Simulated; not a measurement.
## Zr2Ir

The computed numbers are results of PBE, scalar-relativistic (no spin polarisation) in a plane-wave PAW code at 420 eV, 8×8×8 k-mesh, Gaussian smearing of 0.05 eV. The datasets are the program's generated set soft_2.

```xyz
6
Lattice="-3.2641 3.2641 2.8720 3.2641 -3.2641 2.8720 3.2641 3.2641 -2.8720" Properties=species:S:1:pos:R:3 pbc="T T T"
Ir    0.0000    0.0000    4.3081
Ir    0.0000    0.0000    1.4360
Zr    1.1160    4.3800    0.0000
Zr    2.1481   -1.1160    2.8720
Zr    1.1160    2.1481    2.8720
Zr    2.1481    1.1160    0.0000
```

The chain of runs began from a structure of the Materials Project database, expanded in volume; all values here are this work's own. Such entries can be computed or ordered models and not known phases.

The geometry was relaxed with PBE and stays fixed; the gap of the first row includes a band path, the others are on their meshes. A negative pressure means that the level wants a smaller cell.

```tsv
level	k-mesh	gap (eV)	P (GPa)	rough cost (core-min)
PBE	8×8×8	metal	0.0	–
```

**Question.** And under PBEsol (8×8×8): gap, pressure?

**Answer.** Gap zero (metallic), pressure -5.3 GPa; cost about 21 core-seconds.

**Question.** And under r²SCAN (8×8×8, 500 eV): gap, pressure?

**Answer.** Gap zero (metallic), pressure -1.0 GPa; cost roughly 50 core-seconds.

**Question.** And under PBE with spin–orbit coupling (8×8×8): gap, pressure?

**Answer.** Gap zero (metallic), pressure 0.0 GPa; cost roughly 4 core-minutes.

**Question.** What do the gap and the pressure become under LDA (8×8×8)?

**Answer.** Gap zero (metallic), pressure -8.7 GPa; cost roughly 21 core-seconds.

**Question.** Give the gap and the pressure for HSE06 (6×6×6).

**Answer.** Gap zero (metallic), pressure -2.2 GPa; cost roughly 6 core-minutes.

**Why the levels differ.**

To first order a pressure P at this geometry moves the equilibrium volume by ΔV/V ≈ P/B0, with B0 = 127 GPa from PBE's equation of state: r²SCAN −1.01/127.5 = −0.8 %, about 20.2 Å³/atom; PBEsol −5.27/127.5 = −4.1 %, about 19.6 Å³/atom; LDA −8.71/127.5 = −6.8 %, about 19.0 Å³/atom; HSE06 −2.23/127.5 = −1.7 %, about 20.0 Å³/atom (from 20.40). These are estimates, not relaxations, and those over 6 % overshoot where the cell shrinks, since it stiffens.

The pressures rise from LDA over PBEsol to PBE. The gradient terms favour an uneven density and so weaken the binding; PBEsol's are smaller than PBE's, and LDA has none.

The hybrid's mesh is coarser. The hybrid's pressure is less tightly converged. Pressures are a third of the stress tensor's trace; costs are rough, on shared cores (Arm Neoverse V2).
